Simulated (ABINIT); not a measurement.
WC:

```
W C
1.0
     0.00000    2.19268    2.19268
     2.19268    0.00000    2.19268
     2.19268    2.19268    0.00000
W C
1 1
Direct
  0.00000 0.00000 0.00000
  0.50000 0.50000 0.50000
```

Measurements of this composition are mostly on another form, of space group No. 187.

Base run:

| Quantity | Value |
| --- | --- |
| Program | ABINIT 10.8.3 (patched build) |
| Functional | PBEsol |
| Potentials or basis | JTH PAW PBE v2.0 |
| Cutoff | 517 eV |
| k mesh | 10 × 10 × 10 |
| Occupations | fermi-dirac, width 0.05 eV |
| Spin | no spin polarisation |

Its results: band gap on the k mesh none (metal or under the smearing width); pressure -9.3 GPa.

Problem. The run is repeated on the same cell with these changes: spin from no spin polarisation to spin-orbit coupling, no magnetisation. What comes out?

Solution. Band gap on the k mesh none (metal or under the smearing width); pressure -8.4 GPa.

Caveats: the PAW data sets were made with another functional, which shifts forces and pressure a little; spin-orbit coupling is left out, which moves the levels of the heavy elements (some runs).

Wall-clock times with 2 atoms in the input: PBEsol band structure, 45 s; PBEsol band structure with spin-orbit coupling, 2.3 min. They ran on one thread of Intel Xeon 6975P-C (Granite Rapids). Launch command: `abinit run.abi > log 2>&1`. This isn't a like-for-like benchmark. The hosts were shared, so the times are rough.
